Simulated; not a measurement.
## Electric field gradients in Bi₃PbWClO₈

The cell is a Materials Project structure (computed, not necessarily an observed phase), taken as it stands.

Space group P4mm (No. 99); a = 3.8836, c = 14.9681 Å.

```csv
site,Wyckoff,site symmetry,x,y,z
Bi1,1b,4mm,0.5000,0.5000,0.7983
Bi2,1b,4mm,0.5000,0.5000,0.1949
Bi3,1a,4mm,0.0000,0.0000,0.3654
Pb,1a,4mm,0.0000,0.0000,0.6290
W,1a,4mm,0.0000,0.0000,0.0043
Cl,1b,4mm,0.5000,0.5000,0.4716
O7,2c,2mm.,0.5000,0.0000,0.7169
O9,2c,2mm.,0.5000,0.0000,0.2851
O11,1a,4mm,0.0000,0.0000,0.8786
O12,1a,4mm,0.0000,0.0000,0.1372
O13,2c,2mm.,0.5000,0.0000,0.0083
```

One atom of each set is listed.

Computed with an electronic-structure code: DFT, r2SCAN, plane waves and PAW, scalar-relativistic, 500 eV cutoff, Γ-centred 6×6×2 k-points, Fermi–Dirac smearing 0.02 eV.

C_Q = eQV_zz/h, which is 24.18 MHz for Q = 1 b and V_zz = 10²¹ V/m²; η = (V_xx − V_yy)/V_zz.

²⁰⁹Bi: I = 9/2, Q = -516.0 mb; 35Cl: I = 3/2, Q = -81.12 mb; O-17: I = 5/2, Q = -25.58 mb. Quadrupole moments are those of Pyykkö's year-2017 table.

Task: Give the quadrupolar parameters of the distinct sites.

Result: 

```json
{"site": "Bi1", "atoms": "1", "first shell": "4 O at 2.29 Å; also 4 O at 3.00 Å", "V_zz (10²¹ V/m²)": "-24.7", "η": "0.00", "C_Q (MHz)": "309"}
{"site": "Bi2", "atoms": "1", "first shell": "4 O at 2.37 Å; also 4 O at 2.88 Å", "V_zz (10²¹ V/m²)": "-13.08", "η": "0.00", "C_Q (MHz)": "163"}
{"site": "Bi3", "atoms": "1", "first shell": "4 O at 2.28 Å, 4 Cl at 3.17 Å", "V_zz (10²¹ V/m²)": "-18.58", "η": "0.00", "C_Q (MHz)": "232"}
{"site": "Pb", "atoms": "1", "first shell": "4 O at 2.35 Å", "V_zz (10²¹ V/m²)": "-28.1", "η": "0.00", "C_Q (MHz)": "–"}
{"site": "W", "atoms": "1", "first shell": "6 O at 1.88–1.99 Å", "V_zz (10²¹ V/m²)": "-25.6", "η": "0.00", "C_Q (MHz)": "–"}
{"site": "Cl", "atoms": "1", "first shell": "4 Bi at 3.17 Å, 4 Pb at 3.62 Å", "V_zz (10²¹ V/m²)": "-0.81", "η": "0.00", "C_Q (MHz)": "1.58"}
{"site": "O7", "atoms": "2", "first shell": "2 Bi at 2.29 Å, 2 Pb at 2.35 Å", "V_zz (10²¹ V/m²)": "-3.81", "η": "0.50", "C_Q (MHz)": "2.35"}
{"site": "O9", "atoms": "2", "first shell": "4 Bi at 2.28–2.37 Å", "V_zz (10²¹ V/m²)": "-0.65", "η": "0.75", "C_Q (MHz)": "0.403"}
{"site": "O11", "atoms": "1", "first shell": "1 W at 1.88 Å; also 4 Bi at 3.00 Å", "V_zz (10²¹ V/m²)": "-2.71", "η": "0.00", "C_Q (MHz)": "1.68"}
{"site": "O12", "atoms": "1", "first shell": "1 W at 1.99 Å; also 4 Bi at 2.88 Å", "V_zz (10²¹ V/m²)": "-2.02", "η": "0.00", "C_Q (MHz)": "1.25"}
{"site": "O13", "atoms": "2", "first shell": "2 W at 1.94 Å, angle 176°", "V_zz (10²¹ V/m²)": "4.36", "η": "0.79", "C_Q (MHz)": "-2.70"}
```

An axis of threefold or higher order runs through Bi1, Bi2, Bi3, Pb, W and Cl and others, so V_zz lies along it and η is zero.

Pb, W have no stable isotope with a ground-state quadrupole moment in the table, so no C_Q is given.

At this cell the r2SCAN pressure is -6 GPa, so with r2SCAN the cell would shrink if it were relaxed. The entry's cell may itself be off. The largest force is 1.4 eV/Å, so the atoms aren't at the calculated equilibrium and relaxing them would move these values. Spin–orbit coupling is left out, which by the program's warning shifts gradients at and beside heavy atoms such as Bi and Pb by some per cent, and by up to a factor of two. With a gap of 0.7 eV on this mesh, small gradients can still move by 0.1 × 10²¹ V/m² or more as the k-mesh gets denser.

Time and hardware: the run behind this (14 atoms in its input) took 84 s of wall time on one thread of Arm Neoverse V2. Launch command: `dft run input.yaml --threads 1 --pin off --max-ram 2560MiB --backend cpu --events-out ev --progress --plain --runs-dir out`. The host was shared, so the time is rough. The program was a development build.
